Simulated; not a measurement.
The system is ZrS.

```
Zr S
1.0
     0.00000    2.62500    2.62500
     2.62500    0.00000    2.62500
     2.62500    2.62500    0.00000
Zr S
1 1
Direct
  0.00000 0.00000 0.00000
  0.50000 0.50000 0.50000
```

Base run:

| Property | Result |
| --- | --- |
| Program | unnamed code |
| Functional | r2SCAN |
| Potentials or basis | built-in PAW |
| Cutoff | 500 eV (not typed: the program's choice for these potentials) |
| k mesh | 9 × 9 × 9 |
| Occupations | fermi-dirac, width 0.05 eV |
| Spin | no spin polarisation |

Its results: band gap on the k mesh none (metal or under the smearing width); pressure -2.0 GPa.

Task: The run is repeated on the same cell with these changes: functional from r2SCAN to revPBE; cutoff from 500 eV (not typed: the program's choice for these potentials) to 420 eV (not typed: the program's choice for these potentials). What comes out?

Result: Band gap on the k mesh none (metal or under the smearing width); pressure 0.1 GPa.

Caveats: the PAW data sets come from PBE, with cores solved anew for the run's functional, which leaves a small shift of forces and pressure.

Wall-clock times with 2 atoms in the input: revPBE band structure, 1.6 s; r2SCAN band structure, 4 s. They ran on 2 threads of Arm Neoverse V1. The times give a sense of scale, and aren't a controlled comparison. The hosts were shared, and the program was a development build.
